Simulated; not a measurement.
What does the program print for the nuclei with this input?

The cell is a Materials Project structure (computed, not necessarily an observed phase), taken as it stands.

```yaml
crystal:
  lattice:
    - [8.25399657, 0.0, 0.0]
    - [0.0, 6.25042772, 0.0]
    - [0.0, 0.0, 10.94331742]
  atoms:
    - { symbol: Cs, position: [0.32533637, 0.75, 0.59082497] }
    - { symbol: Cs, position: [0.67466363, 0.25, 0.40917503] }
    - { symbol: Cs, position: [0.82533637, 0.75, 0.90917503] }
    - { symbol: Cs, position: [0.17466363, 0.25, 0.09082497] }
    - { symbol: Cs, position: [0.9891185, 0.25, 0.69868953] }
    - { symbol: Cs, position: [0.0108815, 0.75, 0.30131047] }
    - { symbol: Cs, position: [0.4891185, 0.25, 0.80131047] }
    - { symbol: Cs, position: [0.5108815, 0.75, 0.19868953] }
    - { symbol: S, position: [0.75824404, 0.75, 0.58349279] }
    - { symbol: S, position: [0.24175596, 0.25, 0.41650721] }
    - { symbol: S, position: [0.25824404, 0.75, 0.91650721] }
    - { symbol: S, position: [0.74175596, 0.25, 0.08349279] }
    - { symbol: O, position: [0.93719492, 0.75, 0.58718472] }
    - { symbol: O, position: [0.06280508, 0.25, 0.41281528] }
    - { symbol: O, position: [0.43719492, 0.75, 0.91281528] }
    - { symbol: O, position: [0.56280508, 0.25, 0.08718472] }
    - { symbol: O, position: [0.70033902, 0.75, 0.45489158] }
    - { symbol: O, position: [0.29966098, 0.25, 0.54510842] }
    - { symbol: O, position: [0.20033902, 0.75, 0.04510842] }
    - { symbol: O, position: [0.79966098, 0.25, 0.95489158] }
    - { symbol: O, position: [0.69524905, 0.94360199, 0.64600913] }
    - { symbol: O, position: [0.30475095, 0.44360199, 0.35399087] }
    - { symbol: O, position: [0.19524905, 0.55639801, 0.85399087] }
    - { symbol: O, position: [0.80475095, 0.05639801, 0.14600913] }
    - { symbol: O, position: [0.30475095, 0.05639801, 0.35399087] }
    - { symbol: O, position: [0.69524905, 0.55639801, 0.64600913] }
    - { symbol: O, position: [0.80475095, 0.44360199, 0.14600913] }
    - { symbol: O, position: [0.19524905, 0.94360199, 0.85399087] }
kpoints:
  mp_grid: { grid: [3, 4, 2] }
scf:
  occupations: { method: fermi_dirac, width: 0.02 }
hamiltonian:
  xc: r2scan
  pseudopotentials: { kind: paw }
output:
  forces: true
  stress: true
  populations: true
  efg:
    quadrupole_moments_barn: { Cs: -0.00343, S: -0.0694, O: -0.02558 }
    contact_densities: true
```

```sh
dft run input.yaml --threads 1 --pin off --max-ram 2560MiB --backend cpu --events-out ev --progress --plain --runs-dir out
```

Of the output, the block on the nuclei alone is shown; the set-up, the SCF iterations, energies, forces and stress are cut. One atom of each set with nearly equal values is shown.

```
--- PAW observables at the nuclei: V_zz in 10²¹ V/m², potentials from the cell's mean, atoms counted from 1 ---
  atom   1  Cs V_zz =    +3.632763   η = 0.0977   by run symmetry: allowed   C_q = -0.3013 MHz
            electrostatic potential = -9373.921808 V   contact ρ = 1899488.330488 e/Å³
  atom   5  Cs V_zz =    -0.743190   η = 0.6896   by run symmetry: allowed   C_q = +0.0616 MHz
            electrostatic potential = -9374.087325 V   contact ρ = 1899488.701018 e/Å³
  atom   9  S  V_zz =    -0.407640   η = 0.4048   by run symmetry: allowed   C_q = +0.6841 MHz
            electrostatic potential = -1625.875356 V   contact ρ = 19725.020910 e/Å³
  atom  13  O  V_zz =   +12.948029   η = 0.0214   by run symmetry: allowed   C_q = -8.0086 MHz
            electrostatic potential = -622.011189 V   contact ρ = 2153.063263 e/Å³
  atom  17  O  V_zz =   +13.109060   η = 0.0043   by run symmetry: allowed   C_q = -8.1082 MHz
            electrostatic potential = -621.948640 V   contact ρ = 2152.892085 e/Å³
  atom  21  O  V_zz =   +13.004231   η = 0.0179   by run symmetry: allowed   C_q = -8.0434 MHz
            electrostatic potential = -621.971350 V   contact ρ = 2152.923591 e/Å³
```

Hardware: 1 thread of Arm Neoverse V1 (aarch64; 8 cores open to the job, memory cap 2.5 GiB, no GPU), a shared host with a load of 0.3 a core. Wall time 3.1 min, CPU time 3.1 min, peak memory 2.1 GiB.

Without spin–orbit coupling (the program notes it for Cs) the gradients can shift by some per cent, and by up to a factor of two, as the program warns.
